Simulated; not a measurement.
Input and command of a calculation (plane waves; scalar-relativistic PAW potentials unless the input names others):

```yaml
crystal:
  lattice:
    - [3.1458813836, 0.0, 0.0]
    - [-1.5729406918, 2.7244131955, 0.0]
    - [0.0, 0.0, 23.6852945449]
  atoms:
    - { symbol: W, position: [0.3333333333, 0.6666666667, 0.6345758579] }
    - { symbol: W, position: [0.6666666667, 0.3333333333, 0.3654241421] }
    - { symbol: S, position: [0.3333333333, 0.6666666667, 0.2989469828] }
    - { symbol: S, position: [0.6666666667, 0.3333333333, 0.5680493466] }
    - { symbol: S, position: [0.3333333333, 0.6666666667, 0.4319506534] }
    - { symbol: S, position: [0.6666666667, 0.3333333333, 0.7010530172] }
basis:
  ecutwfc: "20 eV"
kpoints:
  mp_grid: { grid: [12, 12, 2] }
hamiltonian:
  xc: pbesol
scf:
  occupations: { method: gaussian, width: 0.05 }
  max_iter: 80
output:
  forces: true
  eigenvalues: true
  stress: true
```

```bash
dft run input.yaml --threads 1 --pin off --max-ram 2560MiB --backend cpu --events-out ev --progress --plain --runs-dir out
```

Will this input run?

The program refuses it, because of a cutoff far too low (basis.ecutwfc: 420 → "20 eV"). With the sound run's settings it is accepted.

Abridged log:
```
Error: inconsistent input (basis.ecutwfc, kpoints): the smallest per-k basis holds n_pw = 17 plane waves (k-point 0, counted from 0 among those solved) but the deck needs at least 27 band(s) per channel, and no run solves more bands than the smallest per-k basis has plane waves; raise basis.ecutwfc until the smallest per-k basis, which caps the automatic band count, holds at least 27 plane waves
```